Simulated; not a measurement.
KAuS, settings compared

Input:

```yaml
crystal:
  lattice:
    - [3.162885, 3.938554, 0.0]
    - [3.162885, -3.938554, 0.0]
    - [0.0, 0.0, -6.542515]
  atoms:
    - { symbol: K, position: [0.373, 0.627, 0.75] }
    - { symbol: K, position: [0.627, 0.373, 0.25] }
    - { symbol: Au, position: [0.0, 0.0, 0.0] }
    - { symbol: Au, position: [0.0, 0.0, 0.5] }
    - { symbol: S, position: [0.792, 0.208, 0.75] }
    - { symbol: S, position: [0.208, 0.792, 0.25] }
  symmetry: { tolerance: 0.0003 }
kpoints:
  mp_grid: { grid: [4, 4, 3], shift: [0, 0, 0] }
magnetization:
  spin_polarized: false
scf:
  occupations: { method: fermi_dirac, width: 0.0114 }
hamiltonian:
  pseudopotentials: { kind: paw }
  xc: r2scan
basis:
  ecutwfc: 500
output:
  forces: true
  stress: true
  eigenvalues: true
```

The command:

```bash
dft run input.yaml --threads 1 --pin off --max-ram 2560MiB --backend cpu --events-out ev --progress --plain --runs-dir out
```

Origin of the cell: a database entry, scaled a little.

Output of this run (shortened):

```
Pseudopotentials: kind: paw
Pseudopotential: K, paw, valence charge 9, recommended cutoff 500 eV (meta_gga), K.paw
Pseudopotential: Au, paw, valence charge 19, recommended cutoff 500 eV (meta_gga), Au.paw
Pseudopotential: S, paw, valence charge 6, recommended cutoff 500 eV (meta_gga), S.paw
Functional definition: r2SCAN
  exchange = r2scan_x(k0 = k0, k1 = k1, a1 = a1)
  correlation = r2scan_c
Crystal: 6 atoms, lattice volume = 163.003 Å³
Basis set: ecut = 500 eV, 4139 PW (Γ), exchange–correlation on 160×160×192 points (64 copies of the dense FFT grid, shifted against one another)
Bands: 41, of which v1, the nominal top of the filled ones, is band 34 counted from 1 (33 counted from 0)
Symmetry: 8 space group operations
[… 11 lines left out …]
Initial density: superposition of atomic densities (neutral atoms: chi_scale 0, normalization atom), corrected by the library's trained network
Functional: x = r2scan, c = r2scan; τ floored in thin density (d = 2e-4 eV/Å³)
SCF iter   1: F=—  HF=-31228.852066 eV  Δρ=7.13e-3  dr2=9.29e-2  dr2_τ=6.66e-2
SCF iter   2: F=—  HF=-31228.870591 eV  Δρ=2.58e-3  dr2=5.41e-3  dr2_τ=3.58e-3  defer=26
SCF iter   3: F=—  HF=-31228.871239 eV  Δρ=1.32e-3  dr2=1.66e-3  dr2_τ=1.15e-4  defer=12
SCF iter   4: F=—  HF=-31228.871322 eV  Δρ=1.79e-4  dr2=5.22e-5  dr2_τ=5.10e-6  defer=12
SCF iter   5: F=—  HF=-31228.871483 eV  Δρ=4.78e-5  dr2=5.20e-6  dr2_τ=4.20e-7  defer=12
SCF iter   6: F=—  HF=-31228.871486 eV  Δρ=1.12e-5  dr2=2.26e-7  dr2_τ=2.42e-8  defer=12
SCF iter   7: F=-31228.871486 eV  HF=-31228.871486 eV  Δρ=2.32e-6  dr2=1.34e-8  dr2_τ=7.01e-10
SCF 1 converged in 7 iterations: F = -31228.871486 eV  dr2 = 1.34e-8
SCF converged after 7 iterations
Free energy (F): -31228.871486 eV
Harris-Foulkes:  -31228.871486 eV  (|F-HF|=3.47e-9)
Internal energy: -31228.871486 eV  (E = F + TS)
E sigma→0 (E₀):  -31228.871486 eV
Fermi energy:    7.678173 eV
--- Per-component energies (eV) ---
  E_band       = -1123.771181
  E_kinetic    = 1934.992442
  E_local      = -7837.737094  (includes V_loc(G=0)·N_el)
  E_nonlocal   = 230.456305
  E_hartree    = 3231.816737
  E_xc         = -888.506662
  E_vxc        = -1178.655518  (∫ρ·V_xc dr)
  E_paw        = -22256.709046  (= ΣΔE_a)
  E_vpaw       = -811.304562  (= ΣTr[D̂ρ^β])
  E_aug_tail   = 0.001467  (compensation charges beyond the density's cutoff)
  E_vtau       = 74.833584  (kinetic-family band-sum trace: ∫τ·v_τ [+ j·A + Jᵃ·Aᵃ] dr)
  E_ewald      = -5642.221084
  E_core_change = -0.964551  (= ΣΔE_core)
  E_smearing   = -0.000000  (= −TS)
  Σ components = -31228.871486   (vs F -31228.871486, Δ=0.00e0)
--- Forces (eV/Å), atoms counted from 1 ---
  atom   1  K      0.000000    -0.018309     0.000000
  atom   2  K     -0.000000     0.018309     0.000000
  atom   3  Au     0.000000     0.000000     0.000000
  atom   4  Au     0.000000     0.000000     0.000000
  atom   5  S     -0.000000    -0.064734     0.000000
  atom   6  S      0.000000     0.064734     0.000000
  max |Σ_I F_I| component: 6.94e-18 eV/Å
--- Stress (GPa, compression-positive) ---
        0.036551      -0.000000      -0.000000
       -0.000000       0.414840       0.000000
       -0.000000       0.000000       0.635276
  P = ⅓ Tr σ = 0.3622 GPa (3.622 kbar)
```

The same input was run again with these changes:

1. `basis.ecutwfc` 500 → "200 eV"
2. `basis.ecutrho_ratio` default → 12; `scf.occupations.width` 0.0114 → default; `scf.occupations.method` fermi_dirac → tetrahedron; `scf.algorithm` default → direct_min
3. `basis.ecutrho_ratio` default → 9; `scf.initial_density.chi_scale` default → 0.3; `scf.occupations.method` fermi_dirac → methfessel_paxton; `scf.occupations.width` 0.0114 → 0.005
4. `basis.ecutwfc` 500 → "33.1 Ry"; `crystal.symmetry` { tolerance: 0.0003 } → { detect: false }

```
 run            end  SCF iterations  P (GPa)  max force component (eV/Å)  moment (μB)  ΔE(σ→0) (meV/atom)
base      converged               7     0.36                       0.065            –                   0
   1      converged               8     0.39                       0.163            –             3620.82
   2  input refused               0        –                           –            –                   –
   3      converged              13     0.36                       0.065            –                0.02
   4      converged               7     0.36                       0.065            –                0.96
```

Energies are compared only where functional, datasets, charge and starting cell are the same.

Not properties of the system: run 1 (too coarse or loose: `basis.ecutwfc` = "200 eV").

Caveats of the base run: no spin-orbit coupling, though heavy elements are present.

Run 1: the cutoff lies below the datasets' advice.
Run 4: the cutoff lies below the datasets' advice.

The base run took 6 s of wall time on 1 CPU thread(s) of a shared host, from the program's own first density.
